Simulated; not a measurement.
**¹⁷O NMR of the central transition in AgIO3**

Cell: a computed structure from the Materials Project (it need not be an observed phase).

Space group Pnma (No. 62); a = 6.6458, b = 8.4451, c = 5.9151 Å.

```
site  Wyckoff  site symmetry       x       y       z
  Ag       4b             -1  0.5000  0.0000  0.0000
   I       4c            .m.  0.0182  0.2500  0.0121
  O9       8d              1  0.1667  0.0855  0.1329
 O11       4c            .m.  0.3983  0.7500  0.2150
```

One atom of each set is listed.

All values are calculated (DFT, r2SCAN, plane waves and PAW, scalar-relativistic, 500 eV cutoff, Γ-centred 3×3×4 k-points, Fermi–Dirac smearing 0.02 eV), not measured.

¹⁷O has I = 5/2 and Q = -25.58 mb (Pyykkö 2018); at 16.4 T its Larmor frequency is ν₀ = 94.7 MHz. Only the quadrupole interaction is simulated: positions count from each site's isotropic chemical shift, and J coupling is left out, as are shift anisotropy and dipolar coupling, which fast spinning averages.

(1) Simulate the second-order pattern (fast magic-angle spinning, Gaussian broadening 0.5 kHz) of site O11 (1 I at 1.84 Å; also 2 Ag at 2.56 Å).

Answers

(1) The calculation gives C_Q = -9.26 MHz and η = 0.28, so ν_Q = 1.39 MHz and the centre of gravity lies at -58.8 ppm (-5.57 kHz).

(offset (kHz), height): (-14.30, 0), (-13.70, 5), (-13.09, 8), (-12.48, 8), (-11.87, 9), (-11.26, 9), (-10.65, 10), (-10.04, 14), (-9.43, 38), (-8.82, 50), (-8.21, 74), (-7.61, 92), (-7.00, 70), (-6.39, 63), (-5.78, 61), (-5.17, 62), (-4.56, 66), (-3.95, 75), (-3.34, 100), (-2.73, 87), (-2.13, 67), (-1.52, 56), (-0.91, 20), (-0.30, 0)

At O11 V_zz points along its bond to I (within 2°).

At this cell the principal stresses reach 5 GPa in size with r2SCAN, which can matter for small gradients. The largest force is 0.9 eV/Å, so the atoms aren't at the calculated equilibrium and relaxing them would move these values. Without spin–orbit coupling the gradients at and beside I can be off by some per cent, at some sites by more.

The run behind this (20 atoms in its input) needed 97 s on one thread of Arm Neoverse V2. The command was `dft run input.yaml --threads 1 --pin off --max-ram 2560MiB --backend cpu --events-out ev --progress --plain --runs-dir out`. The host was shared with other jobs. The program was a development build.
